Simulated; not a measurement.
# CaS: what symmetry allows forces and stress to be

```
CELL_PARAMETERS angstrom
-0.17058 2.92030 2.83285
2.73266 0.00000 2.66227
2.90324 2.92030 -0.17058
ATOMIC_POSITIONS crystal
Ca 0.00528 0.99472 0.00528
S 0.49472 0.50528 0.49472
```

Method: DFT PBEsol, scalar-relativistic, plane waves, PAW.

Plane waves to 420 eV, a k mesh through Γ of 8×8×8 on the computed 2-atom cell and Gaussian smearing (0.02 eV); no spin polarisation.

This distorted cell has space group C2, with 2 operations.

Question: Without a calculation: in which directions can each atom feel a force?

Answer: A force must be left unchanged by every operation that keeps its atom in place, so it lies in the space that those operations leave fixed. Atoms that the group maps onto each other feel forces of one size.
| atom | site symmetry | operations at the site | equivalent to atom | allowed force (Cartesian) |
| --- | --- | --- | --- | --- |
| Ca1 | 2 | 2 | 1 | along (0.00, 1.00, 0.00) |
| S2 | 2 | 2 | 2 | along (0.00, 1.00, 0.00) |

That leaves 2 independent force components of 6, tied by 1 condition that the forces sum to zero, so 1 remains. A relaxation in this cell that keeps the symmetry moves the atoms in these directions alone.

Question: And the stress tensor?

Answer: It must be invariant under the point group, which leaves 4 independent components: yz, xy vanish.

Question: Do the computed values obey this?

Answer: Yes. Forces (eV/Å):
```
Ca1  0.000 -0.122  0.000
S2   0.000  0.122  0.000
```

Stress (GPa, compression positive, xx yy zz yz xz xy): -4.00 -4.86 -2.06 0.00 4.11 0.00. The program imposes the same operations on density, forces and stress, so this confirms the analysis and is no independent test of the calculation.

The PBEsol single point behind this (2 atoms in its input) took 3.9 s of wall time on one thread (processor not recorded). The program was a development build.
